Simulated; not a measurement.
ZnS: pressure and energy above lowest point against volume scale

Results calculated with an electronic-structure code, not measured. Free energy against uniform scaling of the volume at fixed shape and fractions; periodic cell, basis, potentials, k mesh and filling as listed.

The cell before it is scaled or strained (space group R3m, No. 160):
```
CELL_PARAMETERS angstrom
1.90940 1.10240 9.38300
-1.90940 1.10240 9.38300
0.00000 -2.20480 9.38300
ATOMIC_POSITIONS crystal
Zn 0.99997 0.99997 0.99997
Zn 0.22227 0.22227 0.22227
Zn 0.44461 0.44461 0.44461
S 0.08327 0.08327 0.08327
S 0.52784 0.52784 0.52784
S 0.30536 0.30536 0.30536
```

Settings of every row: functional PBEsol; dispersion none; potentials PAW; wave cutoff 630 eV; density cutoff 2520 eV; k mesh 6x6x6; k shift 0x0x0; occupations fixed; smearing width 0 eV; spin none.

Limits: the cell comes from a prototype or a list of computed structures and needn't be the stable phase.

```csv
row,volume scale,V (Å³/atom),pressure (GPa),energy above lowest point (meV/atom)
1,0.9406,18.577,2.89,5.6
2,0.9703,19.164,0.23,0
3,1,19.75,?,?
4,1.0297,20.337,-3.92,14.3
5,1.0594,20.924,-5.53,31.7
```

Question: what pressure and energy above lowest point should row 3 give?

Worked fit of pressure. Take u = (V_r/V)^(2/3) − 1 with V_r = 19.751 Å³ an atom, which is twice the finite (Eulerian) strain; such expansions in the strain, on which the Birch-Murnaghan equation of state is built, carry the rest volume and the bulk modulus. The shown rows have u = 0.0417, 0.02032, -0.0193, -0.03773. Least squares give pressure = −2.021 + 104.7 × u + 312.2 × u² GPa; a straight line predicts inner rows, each left out in turn, worse (root mean square 0.28 against 0.014 GPa). The rows lie off it by 0.00, -0.01, 0.01, 0.00. The pressure vanishes at u = 0.0183, or V = 19.22 Å³ an atom, and there the bulk modulus at fixed shape and fractions is B = −V dP/dV = (2/3)(1 + u) dP/du = 78.8 GPa. Letting shape and atoms relax would as a rule lower it, by much in layered, chain or molecular crystals. The withheld row has u = 3e-05, so the fit gives −2.021 + 104.7 × (3e-05) + 312.2 × (3e-05)² = -2.02 GPa.

The calculation gave -2.02 GPa. The fit meets it to the printed digit.

Worked fit of energy above lowest point. Take u = (V_r/V)^(2/3) − 1 with V_r = 19.751 Å³ an atom, which is twice the finite (Eulerian) strain; such expansions in the strain, on which the Birch-Murnaghan equation of state is built, carry the rest volume and the bulk modulus. The shown rows have u = 0.0417, 0.02032, -0.0193, -0.03773. Least squares give energy above lowest point = 3.36 − 369.3 × u + 10137 × u² meV/atom; a straight line predicts inner rows, each left out in turn, worse (root mean square 9.2 against 0.097 meV/atom). All shown rows lie on it to the printed digit. Its lowest point lies at u = 0.0182, or V = 19.22 Å³ an atom, and the curvature there gives the bulk modulus at fixed shape and fractions, B = (4/9)(1 + u)² E″(u)/V = 77.9 GPa. Letting shape and atoms relax would as a rule lower it, by much in layered, chain or molecular crystals. The withheld row has u = 3e-05, so the fit gives 3.36 − 369.3 × (3e-05) + 10137 × (3e-05)² = 3.3 meV/atom.

The calculation gave 3.4 meV/atom. The fit lies 0.1 meV/atom (2.9 % of the value, 0.32 % of the column's range) below it, one unit of the last digit.

Run times: 5 timed runs behind this (inputs of 6 atoms) took 9.7 to 16 s of wall time each (median 11 s), on one thread of Intel Xeon at 2.3 GHz. The hosts were shared with other jobs. The program was a development build.
